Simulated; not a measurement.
Crystal: TiNi.

```xyz
2
Lattice="2.9881 0.0000 0.0000 0.0000 2.9881 0.0000 0.0000 0.0000 2.9881" Properties=species:S:1:pos:R:3 pbc="T T T"
Ni    0.0000    0.0000    0.0000
Ti    1.4940    1.4940    1.4940
```

The cell comes from a database or a generator and needn't be the stable form of this composition.

* Program: an electronic-structure code
* Task: relaxation of cell and atoms
* Functional: LDA
* Potentials or basis: all-electron LAPW, scalar-relativistic
* Basis error allowed: 0.001 eV/atom
* k mesh: 9 × 9 × 9
* Occupations: fermi-dirac, width 0.05 eV
* Spin: collinear spin, ferromagnetic start
* Starting moments: [1.0, 1.0] μB

At the start: volume 13.34 Å³/atom.

Task: Where does the relaxation end?

Result: Over 3 steps the energy falls by 19.2 meV/atom and the volume is 12.67 Å³/atom (-5.0 %); space group Pm-3m (No. 221, to 0.05 Å); moment 0.00 μB per cell.

Step by step:
```
step  energy change (eV)  largest force (eV/Å)  volume (Å³)
   1              0.0000                0.0000        26.68
   2             -0.0384                0.0000        25.34
   3             -0.0384                0.0000        25.34
```

Final structure:
```cif
data_structure
_symmetry_space_group_name_H-M 'P 1'
_symmetry_Int_Tables_number 1
_cell_length_a 2.9371
_cell_length_b 2.9371
_cell_length_c 2.9371
_cell_angle_alpha 90.000
_cell_angle_beta 90.000
_cell_angle_gamma 90.000
_cell_volume 25.34
loop_
_atom_site_label
_atom_site_type_symbol
_atom_site_fract_x
_atom_site_fract_y
_atom_site_fract_z
_atom_site_occupancy
Ni1 Ni 0.00000 0.00000 0.00000 1
Ti1 Ti 0.50000 0.50000 0.50000 1
```

Caveat: the starting moments weren't kept.

Time and hardware: the LDA cell relaxation behind this (2 atoms in its input) took 20 s of wall time on 2 threads of Arm Neoverse V2, with a peak memory of 0.43 GiB. Launch command: `dft run input.yaml --threads 2 --pin off --max-ram 6144MiB --backend cpu --events-out ev --progress --plain --runs-dir out`. The host was shared, and the program was a development build.
